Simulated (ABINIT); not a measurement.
The system is YHSe.

```
Y Se H
1.0
     3.84093    0.00000    0.00000
    -1.92047    3.32634    0.00000
     0.00000    0.00000    3.91555
Y Se H
1 1 1
Direct
  0.00000 0.00000 0.00000
  0.66667 0.33333 0.50000
  0.33333 0.66667 0.00000
```

The cell comes from a database or a generator and needn't be the stable form of this composition.

- Program: ABINIT 10.8.3 (patched build)
- Task: single point
- Functional: PBE
- Potentials or basis: JTH PAW PBE v2.0
- Cutoff: 680 eV
- k mesh: 8 × 8 × 7
- Occupations: fermi-dirac, width 0.05 eV
- Spin: no spin polarisation

On this cell: pressure 0.2 GPa; largest force under 0.003 eV/Å; band gap on the k mesh 1.59 eV, indirect (least direct gap 1.99 eV).

The same run follows on a disturbed copy (atoms moved at random, drawn with an rms of 0.05 Å):

```
CELL_PARAMETERS angstrom
3.84093 0.00000 0.00000
-1.92047 3.32634 0.00000
0.00000 0.00000 3.91555
ATOMIC_POSITIONS crystal
Y 0.00076 0.98959 0.01589
Se 0.66298 0.32891 0.49321
H 0.33237 0.66637 0.98697
```

Problem. What changes?

Solution. The energy moves by +10.2 meV/atom; pressure 0.5 GPa; largest force 0.609 eV/Å; band gap on the k mesh 1.62 eV, indirect (least direct gap 2.01 eV).

Forces on the atoms (eV/Å):
```
Y   -0.207  0.184 -0.543
Se   0.122 -0.070  0.436
H    0.085 -0.114  0.107
```

Stress tensor (GPa, compression positive):
```
 0.54 -0.03  0.11
-0.03  0.44 -0.07
 0.11 -0.07  0.53
```

Caveats: an odd mesh through Γ misses points on the zone boundary, where band edges often lie.

Of two timed runs behind this (PBE single point; inputs of 3 atoms), the shorter needed 29 s of wall time and the longer 2.5 min, on one thread of Arm Neoverse V2. Launch command: `abinit run.abi > log 2>&1`. The hosts were shared with other jobs, which can slow a run.
